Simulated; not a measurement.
# Bands of MnIr

```
Mn Ir
1.0
     2.72590    0.00000    0.00000
     0.00000    2.72590    0.00000
     0.00000    0.00000    3.64300
Mn Ir
1 1
Direct
  0.50000 0.50000 0.50000
  0.00000 0.00000 0.00000
```

Atom numbers follow the list: Mn1, Ir2.

The geometry is COD entry 1537920, unchecked; take it as a test cell.

The magnetic state is the one reached from the start moments; no search over orders was made, so it needn't be the ground state.

No spin–orbit coupling, which matters for the heavy atoms here.

Level of theory: DFT, PBE, all-electron LAPW, scalar-relativistic.

Numerical set-up: a Γ-centred 13×13×10 k mesh, Fermi–Dirac smearing of 0.05 eV, basis error target 0.25 meV/atom, spin-polarised from start moments Mn1 4 μB, ending with a cell moment of 1.56 μB.

Points in fractions of the reciprocal vectors of this cell: Γ (0, 0, 0), X (0, 0.5, 0), M (0.5, 0.5, 0), Z (0, 0, 0.5), R (0, 0.5, 0.5), A (0.5, 0.5, 0.5). The path runs Γ–X–M–Γ–Z–R–A–Z–X. Energies are in eV from the Fermi level; (×n) counts levels within 4 meV of each other, which need not be degenerate by symmetry.

Task: List the spin-up levels at Γ between -5 and 5 eV.

Result: -2.53 (×2), -1.77, -1.04, -0.59, 0.83, 1.23 (×2), 3.08.

Task: List the spin-up levels at Z between -5 and 5 eV.

Result: -2.72, -1.80, -1.51, -1.23 (×2), -1.01 (×2), -0.60, 0.32.

Task: List the spin-down levels at Z between -5 and 5 eV.

Result: -4.91, -1.82, -1.71, -1.38 (×2), 0.18, 0.33 (×2), 0.45, 1.54.

Task: What is the band gap?

Result: none: bands cross the Fermi level, a metal.

The run behind this (2 atoms in its input) took 4.8 min on one thread of Arm Neoverse V1, with a peak memory of 1.2 GiB. The command was `dft run input.yaml --threads 1 --pin off --max-ram 3072MiB --backend cpu --events-out ev --progress --plain --runs-dir out`. The host was shared, and the program was a development build.
